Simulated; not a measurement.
A first try at a convergence test of the plane-wave cutoff of Cu3Pt, space group Pm-3m, using the Python package of the program (0.2.0).

`cu3pt.py`:
```python
import csv

import dft as az
from ase import Atoms


def main() -> None:
    atoms = Atoms(
        ['Cu', 'Cu', 'Cu', 'Pt'],
        scaled_positions=[
            (0.0, 0.5, 0.5),
            (0.5, 0.0, 0.5),
            (0.5, 0.5, 0.0),
            (0.0, 0.0, 0.0),
        ],
        cell=[
            (3.71, 0.0, 0.0),
            (0.0, 3.71, 0.0),
            (0.0, 0.0, 3.71),
        ],
        pbc=True,
    )
    cu3pt = az.Crystal.from_ase(atoms)

    job = (
        cu3pt.calculation()
        .kpoints(4, 4)
        .functional('pbe', dispersion='D3(BJ)')
        .occupations('fermi_dirac', width=0.15)
        .band_table()
    )

    rows = []
    for value in [300, 350, 400, 450, 500]:
        data = job.basis(value).run().report
        rows.append((value, data['free_energy_ev'] / len(data['lattice']['sites']), data['n_iterations'], data['gap_by_band_count_ev'], data['n_pw']))

    with open('ecut.csv', 'w', newline='') as handle:
        writer = csv.writer(handle)
        writer.writerow(['cutoff (eV)', 'F/atom (eV)', 'iterations', 'gap by band count (eV)', 'plane waves'])
        writer.writerows([round(v, 5) if isinstance(v, float) else v for v in row] for row in rows)

    for row in rows[:-1]:
        shift = 1000 * (row[1] - rows[-1][1])
        print(f'{row[0]}: {shift:+.2f} meV/atom' + ('  (within 1 meV)' if abs(shift) < 1 else ''))


if __name__ == '__main__':
    main()
```

```console
$ python cu3pt.py
Traceback (most recent call last):
  File "cu3pt.py", line 49, in <module>
    main()
    ~~~~^^
  File "cu3pt.py", line 27, in main
    .kpoints(4, 4)
     ~~~~~~~^^^^^^
  ...
dft.errors.InputError: .kpoints: what is read by position is the divisions, one whole number for all three axes or three, or the one word "gamma", got (4, 4). The rest is named: spacing=, density=, length=, shift= (mesh steps: half a step is 0.5), center=, and points= for k-points listed one by one  [kpoints.mp_grid.grid]
```
(Library frames cut from the traceback.)

Why does it end like this?

The fault: the mesh has two divisions, not one or three. The change:

```diff
--- before
+++ after
@@ -26,3 +26,3 @@
         cu3pt.calculation()
-        .kpoints(4, 4)
+        .kpoints(mesh=(7, 7, 7))
         .functional('pbe', dispersion='D3(BJ)')
```

With that change:

```console
$ python cu3pt.py
DeckWarning: basis.ecutwfc = 300 eV is below the records' recommended 420 eV, and the density's cutoff is lower with it unless basis.ecutrho_ratio is high enough to keep the records' density cutoff: compare with a run at a higher cutoff
DeckWarning: basis.ecutwfc = 350 eV is below the records' recommended 420 eV, and the density's cutoff is lower with it unless basis.ecutrho_ratio is high enough to keep the records' density cutoff: compare with a run at a higher cutoff
DeckWarning: basis.ecutwfc = 400 eV is below the records' recommended 420 eV, and the density's cutoff is lower with it unless basis.ecutrho_ratio is high enough to keep the records' density cutoff: compare with a run at a higher cutoff
300: +234.94 meV/atom
350: +12.93 meV/atom
400: +2.98 meV/atom
450: +1.38 meV/atom
```
(Warnings from the package without file and line.)

File `ecut.csv` afterwards:
```csv
cutoff (eV),F/atom (eV),iterations,gap by band count (eV),plane waves
300,-8100.1717,7,-2.73377,619
350,-8100.39371,7,-2.67662,751
400,-8100.40366,7,-2.67118,925
450,-8100.40526,7,-2.6716,1141
500,-8100.40664,6,-2.67184,1309
```

Caveats:
- Dispersion corrections can be off by several per cent in the lattices of metals, and by several GPa in the pressure at a fixed cell.
- For a metal this k-point mesh is coarse: on a finer one energies can move by several to tens of meV an atom and pressures by half a GPa or more, differences at one mesh by less.
- The smearing is wide enough that free energy and stress hold a thermal part of the electrons.
- A gap by band count of zero or less means overlapping bands, a metal, and at an odd count of electrons it is no gap at all.
- The structure is a deposited one; some such entries were measured under pressure or heat, so a shift against it needn't be the functional's error alone.
- Gaps and levels are Kohn-Sham values on a finite set of k-points, without spin-orbit coupling.
- Shifts are counted from the last row, which is itself no proven limit.
- Cost: roughly 6 core-seconds.

(Lines on the test bed's own set-up are left out of the output.)
